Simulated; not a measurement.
Runs of the program on YN. The structure is cubic, space group F-43m (No. 216). The conventional cell has a = 5.296 Å, b = 5.296 Å, c = 5.296 Å, α = 90.00°, β = 90.00°, γ = 90.00°. Y (site symmetry -43m) has 4 N at 2.29 Å as nearest neighbours. N (site symmetry -43m) is surrounded by 4 Y at 2.29 Å. The cell comes from a database or a generator and needn't be the stable form of this composition.

```csv
task,level,cell,k mesh,smearing,gap on the mesh (eV),pressure (GPa),relaxed volume (Å³/atom)
phonons,LDA,as given,7 × 7 × 7,fixed,(b),-,-
relaxation of cell and atoms,BLYP+D3(BJ),relaxed,9 × 9 × 9,fermi-dirac 0.05 eV,2.39,0.0,(c)
relaxation of cell and atoms,revPBE+D4,relaxed,9 × 9 × 9,fermi-dirac 0.05 eV,(a),0.0,17.92
relaxation of cell and atoms,RPBE+D3(BJ),relaxed,9 × 9 × 9,fermi-dirac 0.05 eV,2.49,0.0,16.12
relaxation of cell and atoms,PBEsol+D4,relaxed,9 × 9 × 9,fermi-dirac 0.05 eV,2.13,0.0,17.62
```

Alike in all rows: potentials or basis built-in PAW; no spin polarisation; cutoff (eV) 420.

**Question.** Estimate the missing entries.

**Answer.** (a) 2.27; (b) 2.06; (c) 18.04.

Caveats: odd divisions of the mesh miss points on the zone boundary, where band edges often lie, so the gap on the mesh can be too wide; the PAW data sets come from PBE, with cores solved anew for the run's functional, which leaves a small shift of forces and pressure; the plane-wave basis is chosen anew once the cell has moved, so the energies of steps on either side of that aren't comparable (some runs).

A k mesh can miss the band edges, and the runs leave out spin-orbit coupling on Y.

Runs at the PBE level aren't shown here.

Wall time of the runs: RPBE+D3(BJ) cell relaxation (2 atoms), 6.2 s; BLYP+D3(BJ) cell relaxation (2 atoms), 7.1 s; PBEsol+D4 cell relaxation (2 atoms), 7.2 s; revPBE+D4 cell relaxation (2 atoms), 7.5 s; LDA phonon run, 13 s. They ran on 2 threads of Arm Neoverse V2. The times give a sense of scale, and aren't a controlled comparison. The hosts were shared, so the times are rough. The program was a development build.
